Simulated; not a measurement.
# GdZn2: the cost of one run

Method: DFT PBE, scalar-relativistic, plane waves, PAW.

4 further runs of the same task are left out: 3 that didn't finish, 1 set aside as unsound or not needed.

## 1. Starting point

It takes space group Imma (No. 74, orthorhombic). The conventional cell has a = 4.474 Å, b = 6.973 Å, c = 7.652 Å, α = 90.00°, β = 90.00°, γ = 90.00°. Around Gd (site symmetry mm2) lie 12 Zn at 3.06 to 3.19 Å and 2 Gd at 3.51 Å. Zn (site symmetry m) is surrounded by 4 Zn at 2.58 to 2.93 Å.

Coordinates:

```xyz
6
Lattice="-2.2370 3.4867 3.8262 2.2370 -3.4867 3.8262 2.2370 3.4867 -3.8262" Properties=species:S:1:pos:R:3 pbc="T T T"
Gd    0.0000    1.7434    4.0461
Gd    2.2370    1.7434   -0.2199
Zn    0.0000    0.2794    1.2697
Zn    2.2370    3.2074    2.5565
Zn    0.0000    3.2074    1.2697
Zn    2.2370    0.2794    2.5565
```

Starting moments: Gd 7.00 μB.

## 2. The first run (PBE, 6×6×6 mesh)

Input file input.yaml:

```yaml
crystal:
  lattice:
    - [-2.2370388358, 3.4867356027, 3.8262215836]
    - [2.2370388358, -3.4867356027, 3.8262215836]
    - [2.2370388358, 3.4867356027, -3.8262215836]
  atoms:
    - { symbol: Gd, position: [0.7787342051, 0.5287342051, 0.25], spin: 7.0 }
    - { symbol: Gd, position: [0.2212657949, 0.4712657949, 0.75], spin: 7.0 }
    - { symbol: Zn, position: [0.2059782497, 0.1659174211, 0.0400608286] }
    - { symbol: Zn, position: [0.7940217503, 0.8340825789, 0.9599391714] }
    - { symbol: Zn, position: [0.6258565925, 0.1659174211, 0.4599391714] }
    - { symbol: Zn, position: [0.3741434075, 0.8340825789, 0.5400608286] }
basis:
  ecutwfc: 420
kpoints:
  mp_grid: { grid: [6, 6, 6] }
hamiltonian:
  xc: pbe
scf:
  occupations: { method: gaussian, width: 0.1 }
  lower_state_search: "off"
output:
  forces: true
  stress: true
  eigenvalues: true
  populations: true
  hubbard: { sites: [{ species: Gd, l: f }] }
magnetization:
  spin_polarized: true
```

On the command line:

```console
$ dft run input.yaml --threads 8 --pin off --max-ram 14336MiB --backend cpu --events-out ev --progress --plain --runs-dir out
```

Q: Estimate wall time and peak memory on 8 threads of Arm Neoverse V2, shared host.

About 11 s, with a peak of 1 GiB.
